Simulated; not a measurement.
HgPt across functionals

```
Hg Pt
1.0
     2.97100    0.00000    0.00000
     0.00000    2.97100    0.00000
     0.00000    0.00000    3.82500
Hg Pt
1 1
Direct
  0.00000 0.00000 0.00000
  0.50000 0.50000 0.50000
```

Atoms are numbered in the order listed.

The conventional cell has a = 2.971 Å, b = 2.971 Å, c = 3.825 Å, α = 90.00°, β = 90.00°, γ = 90.00°. Hg (atom 1) has 8 Pt at 2.84 Å and 4 Hg at 2.97 Å as nearest neighbours. Around Pt (atom 2) lie 8 Hg at 2.84 Å and 4 Pt at 2.97 Å.

The geometry is COD entry 1523215, unchecked; take it as a test cell.

No spin–orbit coupling, which matters for the heavy atoms here.

One fixed cell is solved with several functionals by all-electron LAPW, scalar-relativistically. A positive pressure means that the functional wants a larger cell.

Settings: a Γ-centred 12×12×10 k mesh, Fermi–Dirac smearing of 0.03 eV, basis error target 0.5 meV/atom, no spin polarisation.

Task: One of the runs gave P (GPa) = 11.91, lowest level at Γ above −25 eV, from the valence-band top or, without a gap, the Fermi level (eV) = -10.62. Which setting was it?
A. r²SCAN
B. PBEsol
C. PBE
D. LDA

Result: C. The full set:
```tsv
setting	P (GPa)	lowest level at Γ above −25 eV, from the valence-band top or, without a gap, the Fermi level (eV)
PBE	11.91	-10.62
LDA	-1.65	-10.68
PBEsol	2.99	-10.67
r²SCAN	7.53	-10.91
```

Time and hardware: 4 timed runs behind this (inputs of 2 atoms) took 54 s to 2 min of wall time each, on one thread of Intel Xeon Platinum 8488C (Sapphire Rapids), where recorded. Launch command: `dft run input.yaml --threads 1 --pin off --max-ram 2048MiB --backend cpu --events-out ev --progress --plain --runs-dir out`. Some hosts were shared, so the times are rough. The program was a development build.
